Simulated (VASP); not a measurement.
A calculation with VASP 6.6.1 of MgBr2 (ASE script, structure typed inline):

The input run.py:

```python
from ase import Atoms
from ase.calculators.vasp import Vasp
from ase.dft.bandgap import bandgap

atoms = Atoms(
    ['Br', 'Br', 'Mg'],
    cell=[[3.81, 0.0, 0.0], [-1.905, 3.2995567884, 0.0], [0.0, 0.0, 6.26]],
    scaled_positions=[[0.6666666667, 0.3333333333, 0.75], [0.3333333333, 0.6666666667, 0.25], [0.0, 0.0, 0.0]],
    pbc=True,
)
calc = Vasp(
    directory='calc',
    xc='lda',
    pp='LDA',
    setups='materialsproject',
    prec='Accurate',
    encut=520,
    ediff=1e-06,
    ismear=0,
    sigma=0.05,
    lreal=False,
    lasph=True,
    nelm=60,
    algo='Normal',
    isif=2,
    lwave=False,
    lcharg=False,
    kpts=[8, 8, 5],
    gamma=True,
)
atoms.calc = calc

print('energy (eV):', atoms.get_potential_energy())
print('free energy (eV):', atoms.get_potential_energy(force_consistent=True))
print('forces (eV/A):')
print(atoms.get_forces())
print('stress (eV/A^3, Voigt):', atoms.get_stress())
print('Fermi level (eV):', calc.get_fermi_level())
gap, top, bottom = bandgap(calc)
print('band gap (eV):', gap, 'from (spin, k, band)', top, 'to', bottom)
```

Potentials or basis: VASP PAW LDA potentials, release 64 (Br, Mg_pv).

Command:

```console
$ python run.py
```

Problem. Write the same calculation in another form: native input, structure from a POSCAR.

Solution. As run:

File INCAR:

```
  PREC = Accurate
  ENCUT = 520
  EDIFF = 1E-6
  ISMEAR = 0
  SIGMA = 0.05
  LREAL = F
  LASPH = T
  NELM = 100
  ALGO = Fast
  ISIF = 2
  LWAVE = F
  LCHARG = F
```

The input KPOINTS:

```
regular mesh
0
Gamma
  8 8 5
```

File POSCAR:

```
MgBr2
1.0
    3.8100000000      0.0000000000      0.0000000000
   -1.9050000000      3.2995567884      0.0000000000
    0.0000000000      0.0000000000      6.2600000000
Br Mg
2 1
Direct
    0.6666666667      0.3333333333      0.7500000000
    0.3333333333      0.6666666667      0.2500000000
    0.0000000000      0.0000000000      0.0000000000
```

Potentials or basis: VASP PAW LDA potentials, release 64 (Br, Mg_pv).

The run is started by

```sh
$ cat potpaw_LDA.64/Br/POTCAR potpaw_LDA.64/Mg_pv/POTCAR > POTCAR
$ mpirun -np 1 vasp_std > vasp.out
```

Both were run:

|  | ASE script, structure typed inline | native input, structure from a POSCAR |
| --- | --- | --- |
| Pressure | -2.6 GPa | -2.6 GPa |
| Largest force | 0.482 eV/Å | 0.480 eV/Å |
| Band gap on the k mesh | 3.94 eV, direct | 3.94 eV, direct |

Keys that steer only the numerical path or the files written may differ.

Caveat: an odd mesh through Γ misses points on the zone boundary, where band edges often lie; the cell's inner coordinates are idealised or old, which leaves forces on the atoms.

Timing: of two timed runs behind this (LDA single point; inputs of 3 atoms), the shorter took 34 s of wall time and the longer 38 s, on one MPI rank of Intel Xeon Platinum 8488C (Sapphire Rapids). The hosts were shared, so the times are rough.
